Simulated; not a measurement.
Geometry optimisation: input, command and trajectory.

```yaml
crystal:
  lattice:
    - [3.156, 0.0, 0.0]
    - [0.0, 3.156, 0.0]
    - [0.0, 0.0, 3.156]
  atoms:
    - { symbol: Zn, position: [0.5, 0.5, 0.5] }
    - { symbol: Ag, position: [0.0, 0.0, 0.0] }
basis:
  ecutwfc: 420
kpoints:
  mp_grid: { grid: [14, 14, 14] }
hamiltonian:
  xc: pbe
scf:
  occupations: { method: gaussian, width: 0.1 }
output:
  forces: true
  stress: true
  eigenvalues: true
relax:
  adjacent_minimum: "off"
  f_tol: 0.005
  max_steps: 80
  cell: { stress_tol: 0.05 }
```

```bash
dft run input.yaml --threads 2 --pin off --max-ram 5120MiB --backend cpu --events-out ev --progress --plain --runs-dir out
```

All numbers below come from DFT PBE, scalar-relativistic, plane waves, PAW.

Of 4 frames 4 are shown, positions in Å and forces in eV/Å; the SCF threshold varies from step to step. Steps run on the plane waves of an earlier cell, with a Pulay correction in the pressure. The basis is chosen afresh for the last frame, the zero of the energies, and at times for earlier ones too; energy and pressure step there, also at an unchanged geometry.

```xyz
2
Lattice="3.1560 0.0000 0.0000 0.0000 3.1560 0.0000 0.0000 0.0000 3.1560" Properties=species:S:1:pos:R:3:forces:R:3 pbc="T T T" step=1 free_energy_over_end_meV_per_atom=2.93 pressure_GPa=2.45
Zn    1.5780    1.5780    1.5780    0.0000    0.0000    0.0000
Ag    0.0000    0.0000    0.0000    0.0000    0.0000    0.0000
2
Lattice="3.1870 0.0000 0.0000 0.0000 3.1870 0.0000 0.0000 0.0000 3.1870" Properties=species:S:1:pos:R:3:forces:R:3 pbc="T T T" step=2 free_energy_over_end_meV_per_atom=0.33 pressure_GPa=-0.40
Zn    1.5935    1.5935    1.5935    0.0000    0.0000    0.0000
Ag    0.0000    0.0000    0.0000    0.0000    0.0000    0.0000
2
Lattice="3.1825 0.0000 0.0000 0.0000 3.1825 0.0000 0.0000 0.0000 3.1825" Properties=species:S:1:pos:R:3:forces:R:3 pbc="T T T" step=3 free_energy_over_end_meV_per_atom=0.21 pressure_GPa=-0.02
Zn    1.5913    1.5913    1.5913    0.0000    0.0000    0.0000
Ag    0.0000    0.0000    0.0000    0.0000    0.0000    0.0000
2
Lattice="3.1825 0.0000 0.0000 0.0000 3.1825 0.0000 0.0000 0.0000 3.1825" Properties=species:S:1:pos:R:3:forces:R:3 pbc="T T T" step=4 free_energy_over_end_meV_per_atom=0.00 pressure_GPa=-0.03
Zn    1.5913    1.5913    1.5913    0.0000    0.0000    0.0000
Ag    0.0000    0.0000    0.0000    0.0000    0.0000    0.0000
```

Time: 9.1 s on 2 threads of Arm Neoverse V1, with other jobs on the host, peak memory 0.37 GiB.